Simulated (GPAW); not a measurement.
Runs of GPAW 26.7.0 on Mg2Ge. Symmetry: Fm-3m, No. 225, cubic system. The conventional cell has a = 6.378 Å, b = 6.378 Å, c = 6.378 Å, α = 90.00°, β = 90.00°, γ = 90.00°. Ge (site symmetry m-3m) has 8 Mg at 2.76 Å as nearest neighbours. Mg (site symmetry -43m) has 4 Ge at 2.76 Å as nearest neighbours. 

| task | level | potentials or basis | band path | band points | gap on the mesh (eV) | pressure (GPa) | V0 of scaled cells (Å³/atom) | B0 (GPa) |
| --- | --- | --- | --- | --- | --- | --- | --- | --- |
| band structure | PBEsol | PAW data sets generated in the run's folder for this functional, pw | GXWKGLUWLK,UX | 100 | (a) | -0.2 | - | - |
| band structure | LDA | the program's PAW data sets (release 1.2.1) made for this functional, pw | GXWKGLUWLK,UX | 100 | 0.26 | -2.1 | - | - |
| equation of state | LDA | the program's PAW data sets (release 1.2.1) made for this functional, pw | - | - | - | - | (c) | 57 |
| band structure | PBE | GPAW PAW data sets (gpaw-data 1.2.1), pw | GXWKGLUWLK,UX | 100 | 0.27 | 1.1 | - | - |
| equation of state | PBEsol | PAW data sets generated in the run's folder for this functional, pw | - | - | - | - | 21.55 | (b) |

Alike in all rows: no spin polarisation; cell as given; k mesh 7 × 7 × 7; cutoff (eV) 800; smearing fermi-dirac 0.05 eV.

Problem. Fill in the values left out.

Solution. (a) 0.21; (b) 53; (c) 20.77.

Caveats: the mesh misses the band edges, which the band path finds closer together (some runs).

A k mesh can miss the band edges, and the runs leave out spin-orbit coupling on Ge.

Wall-clock times with 3 atoms in the input: PBE band structure, 1.7 min; LDA band structure, 1.7 min; PBEsol band structure, 1.7 min; LDA equation of state, 2.3 min; PBEsol equation of state, 2.5 min. They ran on one thread of AMD EPYC 7R43 (Zen 3). The times give a sense of scale, and aren't a controlled comparison. The hosts were shared, so the times are rough.
